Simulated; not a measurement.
## Field gradients of SrPd3O4 from run to run

Cell of run 1: a Materials Project structure (computed, not necessarily an observed phase), taken as it stands.

```cif
data_SrPd3O4
_symmetry_space_group_name_H-M 'Pm-3n'
_symmetry_Int_Tables_number 223
_cell_length_a 5.8497
_cell_length_b 5.8497
_cell_length_c 5.8497
_cell_angle_alpha 90.000
_cell_angle_beta 90.000
_cell_angle_gamma 90.000
loop_
_atom_site_label
_atom_site_type_symbol
_atom_site_symmetry_multiplicity
_atom_site_Wyckoff_symbol
_atom_site_fract_x
_atom_site_fract_y
_atom_site_fract_z
Sr Sr 2 a 0.5000 0.5000 0.5000
Pd Pd 6 c 0.7500 0.0000 0.5000
O O 8 e 0.7500 0.2500 0.2500
```

One atom of each set is listed.

All runs are DFT with the program (plane waves and PAW, scalar-relativistic unless spin–orbit coupling is named, Γ-centred meshes, Fermi–Dirac smearing where given) in this cell.

Run 1: PBE, atoms as given; 420 eV, 6×6×6 k-points, smearing 0.05 eV.
Run 2: r2SCAN, atoms as given; 500 eV, 6×6×6 k-points, smearing 0.05 eV.
Run 3: PBE with spin–orbit coupling, atoms as given; 420 eV, 6×6×6 k-points, smearing 0.05 eV.

```csv
run,Pd V_zz (η),O V_zz (η)
1,-8.40 (0.00),-14.17 (0.00)
2,-9.70 (0.00),-14.44 (0.00)
3,?,?
```

V_zz in 10²¹ V/m²; 2 of the 3 sets of like atoms are followed.

Problem. Estimate the row of run 3.

Solution. Pd: -8.31 (0.00); O: -14.11 (0.00). It lies nearest to run 1, from whose tensors on these sites it differs by 0.09 at most (largest principal value of the difference, on Pd). Taken one at a time, the functional (r2SCAN with its higher cutoff) moves the tensors on these sites by up to 1.30 (largest principal value of the change, on Pd), spin–orbit coupling by 0.09 (Pd).

With these PAW files V_zz is typically within 2 to 3 % of all-electron values, but misses above 10 % occur on Pd. Semilocal functionals make gaps too small and can close them, so the real compound need not be a metal. In runs 1, 2, 3 there is no gap above 0.1 eV, so the gradients can move by 10 % or more with the k-mesh.

Time and hardware: 3 timed runs behind this (inputs of 16 atoms) needed 20 s to 3.1 min of wall time each, on one thread of Intel Xeon 6975P-C (Granite Rapids). Launch command: `dft run input.yaml --threads 1 --pin off --max-ram 2560MiB --backend cpu --events-out ev --progress --plain --runs-dir out`. The hosts were shared, and the program was a development build.
